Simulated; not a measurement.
Band structure of NbRu3

```yaml
crystal:
  lattice:
    - [3.88000, 0.00000, 0.00000]
    - [0.00000, 3.88000, 0.00000]
    - [0.00000, 0.00000, 3.88000]
  atoms:
    - { symbol: Nb, position: [0.00000, 0.00000, 0.00000] }
    - { symbol: Ru, position: [0.00000, 0.50000, 0.50000] }
    - { symbol: Ru, position: [0.50000, 0.00000, 0.50000] }
    - { symbol: Ru, position: [0.50000, 0.50000, 0.00000] }
```

Atom numbers follow the list: Nb1, Ru2, Ru3, Ru4.

The conventional cell has a = 3.880 Å, b = 3.880 Å, c = 3.880 Å, α = 90.00°, β = 90.00°, γ = 90.00°. Nb (atom 1) is surrounded by 12 Ru at 2.74 Å. Around Ru (atom 2) lie 4 Nb at 2.74 Å and 8 Ru at 2.74 Å.

The cell is COD entry 2310239, as deposited and not checked against the literature; nothing was relaxed.

Spin polarisation is left out, and whether a magnetic state lies lower isn't shown here.

Computed with an electronic-structure code, DFT, PBE, all-electron LAPW, scalar-relativistic.

Settings: a Γ-centred 9×9×9 k mesh, Fermi–Dirac smearing of 0.05 eV, basis error target 1 meV/atom, no spin polarisation.

Points in fractions of the reciprocal vectors of this cell: Γ (0, 0, 0), X (0, 0.5, 0), M (0.5, 0.5, 0), R (0.5, 0.5, 0.5). The path joins them by straight lines in the order Γ–X–M–Γ–R–X–R–M; legs that retrace an earlier one aren't tabulated. Energies are in eV from the Fermi level.

List the levels at Γ between -14 and 8 eV.

-7.16, -5.64 (×2), -5.48, -5.04 (×3), -1.75 (×3), 0.48 (×2), 1.79, 2.31 (×3), 3.63 (×2), 4.00 (×3), 4.70 (×3).

List the levels at R between -14 and 8 eV.

-5.32 (×3), -5.03, -2.25 (×3), -1.84 (×3), -1.44 (×2), 1.05, 1.62 (×3), 1.84 (×3), 3.46 (×3), 3.82 (×2).

List the levels at X between -14 and 8 eV.

-4.86, -4.70, -4.17, -4.09, -3.86, -3.40, -2.78 (×2), -2.55 (×2), -1.04, -0.73, -0.39 (×2), -0.30, 0.89, 1.12 (×2), 1.88, 2.31, 2.64, 4.62.

What is the band gap?

none: with an odd electron count and no spin polarisation the bands can't all be full, a metal in this set-up (spin order or a larger cell could open a gap).

Timing: the run behind this (4 atoms in its input) took 90 s of wall time on one thread (processor not recorded). Command: `dft run input.yaml --threads 1 --pin off --max-ram 3072MiB --backend cpu --events-out ev --progress --plain --runs-dir out`. The program was a development build.
